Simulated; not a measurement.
**LiMnAs (P4/nmm): electronic heat capacity from the density of states**

Level of theory: DFT PBE, scalar-relativistic, plane waves, PAW.

Plane waves to 420 eV, a k mesh through Γ of 10×10×6 on the computed 6-atom cell and Gaussian smearing (0.10 eV); collinear spin from starting moments 0 0 3.54 3.54 0 0 μB.

Relaxed cell: P4/nmm, a = 4.142 Å, b = 4.142 Å, c = 6.049 Å, α = 90.00°, β = 90.00°, γ = 90.00°, 6 atoms in the primitive cell. Whether it is the stable form of this composition wasn't checked.

The density of states at the Fermi level is 4.463 states/eV in the cell of 6 atoms (2 formula units; both spins, tetrahedra on a 15×15×9 mesh). The run ends with a moment of 6.96 μB a cell (largest on a site 3.22 μB), and the figure is for this state; a paramagnetic sample can have a quite different one. Another magnetic order, if the compound takes it, can change N(E_F) and the shape of the cell a good deal, and may open a gap, where γ is close to zero.

Problem. What Sommerfeld coefficient does this give?

Solution. Per formula unit N(E_F) = 2.232 states/eV. γ = (π²/3) k_B² N(E_F) N_A = 2.357 mJ/(mol K²) per state/eV, so γ = 5.3 mJ/(mol K²), a mole of formula units. This is the bare band result: a measured γ of the same phase and magnetic order is as a rule larger by a factor 1 + λ from phonons and spin fluctuations. N(E_F) at one energy is sensitive to the mesh where the density of states has sharp peaks.

The run saw a state lower than the one given here. Only parallel moments were tried here.

Only this magnetic start was tried.

Time and hardware: a run of the calculation behind this (6 atoms in its input, 2 SCF iterations) needed 2.3 min (wall time) on one thread of Intel Xeon Platinum 8488C (Sapphire Rapids). Command: `dft run input.yaml --threads 1 --pin off --max-ram 2560MiB --backend cpu --events-out ev --progress --plain --runs-dir out`. The host was shared, so the time is rough. The program was a development build.
